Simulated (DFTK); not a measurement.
## YN under changes of volume

One of the cells (14.500 Å³/atom); the others are scaled copies at fixed shape and fractional positions:

```
Y N
1.0
     0.00000    2.43850    2.43850
     2.43850    0.00000    2.43850
     2.43850    2.43850    0.00000
Y N
1 1
Direct
  0.00000 0.00000 0.00000
  0.50000 0.50000 0.50000
```

| Item | Value |
| --- | --- |
| Program | DFTK 0.8.2 |
| Functional | PBEsol |
| Potentials or basis | dojo.nc.sr.pbesol.v0_4_1.standard.upf (PBEsol) |
| Cutoff | 1143 eV |
| k mesh | 9 × 9 × 9 |
| Occupations | fermi-dirac, width 0.05 eV |
| Spin | no spin polarisation |

```csv
volume (Å³/atom),energy over the lowest point (meV/atom),pressure (GPa)
13.630,18.86,9.3
13.920,5.81,5.1
14.210,0.00,1.3
14.500,0.72,-2.1
14.790,7.32,-5.2
15.080,19.21,-8.0
15.370,?,?
```

What does the run at 15.370 Å³/atom give?

Energy over the lowest point 35.87 meV/atom; pressure -10.4 GPa.

Worked out: A Birch-Murnaghan fit of order 3 (a polynomial in V^(-2/3)) to the other rows has its minimum at 14.32 Å³/atom with B0 = V·E''(V) = 171 GPa and B' = 4.2. It gives 35.88 meV/atom at 15.370 Å³/atom, against the run's 35.87, and -dE/dV = -10.4 GPa, against -10.4.

Energies are extrapolated to zero smearing.

Run times: 7 timed runs behind this (PBEsol single point; inputs of 2 atoms) took 32 to 48 s of wall time each (median 46 s), on one thread of Intel Xeon Platinum 8488C (Sapphire Rapids). Launch command: `julia --threads=1 run.jl`. The hosts were shared with other jobs.
